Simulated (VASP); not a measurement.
Input of a VASP 6.6.1 run:

INCAR

```
PREC = Accurate ; ENCUT = 520
EDIFF = 1E-7 ; ISMEAR = 0
SIGMA = 0.1 ; LREAL = False
LASPH = True ; NELM = 80
ALGO = Fast ; ISIF = 2
LWAVE = False ; LCHARG = False
GGA = PE ; IVDW = 12
NBANDS = 30
```

KPOINTS

```
Automatic mesh
0
Gamma
  12 12 12
```

The input POSCAR:

```
Ag3Au
1.0
    4.0766620868      0.0000000000      0.0000000000
    0.0000000000      4.0766620868      0.0000000000
    0.0000000000      0.0000000000      4.0766620868
Ag Au
3 1
Direct
    0.5000000000      0.0000000000      0.5000000000
    0.0000000000      0.5000000000      0.5000000000
    0.5000000000      0.5000000000      0.0000000000
    0.0000000000      0.0000000000      0.0000000000
```

Potentials or basis: VASP PAW PBE potentials, release 64 (Ag, Au).

Command:

```sh
$ cat potpaw_PBE.64/Ag/POTCAR potpaw_PBE.64/Au/POTCAR > POTCAR
$ mpirun -np 1 vasp_std > vasp.out
```

(1) Estimate the band gap on the k mesh.

(2) Estimate the dispersion energy per atom.

(3) What does it give for the pressure?

## Answers

(1) none (metal or under the smearing width).

(2) -0.611 eV.

(3) -0.2 GPa.

Caveat: pairwise dispersion overbinds metals, which lowers pressure and volume.

Time and hardware: the PBE+D3(BJ) single point behind this (4 atoms in its input) took 67 s of wall time on one MPI rank of Intel Xeon 6975P-C (Granite Rapids). The host was shared, so the time is rough.
